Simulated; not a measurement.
Density of states of HgS (P3_221, a = 4.265 Å, b = 4.265 Å, c = 9.628 Å, α = 90.00°, β = 90.00°, γ = 120.00°), in states per eV and primitive cell, averaged over bins of 0.5 eV. All numbers below come from an electronic-structure code, DFT r2SCAN, scalar-relativistic, plane waves, PAW.

Settings: cutoff 500 eV, Γ-centred mesh 12×12×4 on the computed 6-atom cell, Gaussian smearing of 0.02 eV; no spin polarisation.

The cell is relaxed at this level. The states (both spins) are summed by tetrahedra on a 18×18×6 mesh at the self-consistent density. Energies are bin centres; the table starts no lower than −8 eV and ends at 6 eV, or lower where the solved bands end.

The gap is 1.90 eV at this level, with the zero inside it.

```csv
E − E_F (eV),total,Hg 5d,S 3p,Hg 6s,S 3s
-7.80,12.04,10.21,1.37,0.11,0.31
-7.30,20.11,18.98,0.82,0.12,0.16
-6.80,22.17,21.56,0.26,0.07,0.26
-6.30,0.43,0.35,0.02,0.01,0.05
-5.80,0.00,0.00,0.00,0.00,0.00
-5.30,1.22,0.26,0.47,0.47,0.02
-4.80,6.65,1.27,2.59,2.56,0.17
-4.30,3.36,0.35,1.79,1.01,0.15
-3.80,2.17,0.13,1.59,0.31,0.08
-3.30,3.38,0.18,2.83,0.19,0.04
-2.80,4.68,0.25,4.04,0.18,0.06
-2.30,4.41,0.26,3.78,0.16,0.05
-1.80,5.12,0.36,4.45,0.12,0.03
-1.30,4.70,0.35,4.07,0.16,0.01
-0.80,0.30,0.03,0.27,0.01,0.00
-0.30,0.00,0.00,0.00,0.00,0.00
0.20,0.00,0.00,0.00,0.00,0.00
0.70,0.00,0.00,0.00,0.00,0.00
1.20,0.23,0.02,0.09,0.08,0.03
1.70,2.17,0.11,0.84,0.78,0.12
2.20,4.06,0.16,1.55,1.48,0.17
2.70,3.12,0.10,1.08,1.05,0.10
3.20,3.65,0.08,1.00,0.97,0.05
3.70,2.23,0.02,0.22,0.15,0.01
4.20,0.87,0.01,0.09,0.06,0.00
4.70,3.77,0.01,0.17,0.10,0.01
5.20,3.88,0.01,0.14,0.09,0.01
5.70,3.29,0.02,0.15,0.11,0.01
```

The columns after the total are the main Löwdin projections on the occupied valence shells of the potentials; 1 other is left out. The rest of the total lies in those, in shells that are empty in the free atom, which aren't projected, and between the atoms.

Spin-orbit coupling is left out, which matters for the bands of heavy elements.

Cost: 1 run of about 4.7 core-minutes, on Intel Xeon Platinum 8488C (Sapphire Rapids) (shared hosts).